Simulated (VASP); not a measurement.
# GaAs (F-43m) in VASP: what each kind of calculation asks of the basis and the mesh

VASP 6.6.1, PBEsol, PAW potentials As, Ga_d.

For each material the setting was tightened step by step while the others stayed fixed. A value counts as enough if it and every tighter one keep the quantity within half of the tolerance of the tightest run. Where several quantities are wanted, the most demanding one decides.

| Calculation | Wanted | Cutoff ENCUT (eV) | k mesh (largest spacing, 1/Å) |
|---|---|---|---|
| Core levels, initial state | core level below the reference within 0.02 eV | 400 | 7 × 7 × 7 (0.27) |
| Phonons at the zone centre | optical modes within 2 cm⁻¹ | ≤ 230 | 6 × 6 × 6 (0.32) |
| Deformation potentials | gap deformation potential per relative change of volume within 0.05 eV; valence deformation potential b within 0.03 eV | 240 | 5 × 5 × 5 (0.38) |
| Change of the density on joining parts | electrons moved within 0.01 per cell; change half way within 0.002 e/Å³ | ≤ 300 | 7 × 7 × 7 (0.27) |

A ≤ means that even the loosest run tried was enough; a > means that the value before the tightest run was still off, so the need isn't settled.

The highest cutoff, 400 eV, is asked for by: core levels, initial state; the lowest, ≤ 230 eV, is enough for: phonons at the zone centre. The densest k mesh, 7 × 7 × 7 (0.27), belongs to: core levels, initial state and change of the density on joining parts.

## The tuned input of one series: GaAs (F-43m), phonons at the zone centre

PBEsol, zone-centre phonons; PAW potentials As, Ga_d (PBE set).

INCAR:
```
PREC = Accurate
ENCUT = 230
EDIFF = 1E-7
ISMEAR = 0
SIGMA = 0.02
LREAL = F
LASPH = T
ALGO = Normal
NELM = 120
LWAVE = F
LCHARG = F
GGA = PS
IBRION = 6
NFREE = 2
POTIM = 0.015
NSW = 1
ISIF = 2
KPAR = 2
```

KPOINTS:
```
Automatic mesh
0
Gamma
  6 6 6
  0 0 0
```

POSCAR:
```
GaAs
1.0
    0.0000000000      2.8316307741      2.8316307741
    2.8316307741      0.0000000000      2.8316307741
    2.8316307741      2.8316307741      0.0000000000
As Ga
1 1
Direct
    0.7500000000      0.7500000000      0.7500000000
    0.0000000000      0.0000000000      0.0000000000
```

Commands:
```
cat potpaw_PBE.64/As/POTCAR potpaw_PBE.64/Ga_d/POTCAR > POTCAR
mpirun -np 2 vasp_std > vasp.out
```

Cost: 4 timed runs behind this (PBEsol relaxation; inputs of 2 atoms) took 2.2 to 85 min of wall time each, on 2 MPI ranks of Intel Xeon 6975P-C (Granite Rapids) or Intel Xeon Platinum 8488C (Sapphire Rapids). The hosts were shared with other jobs, which can slow a run.
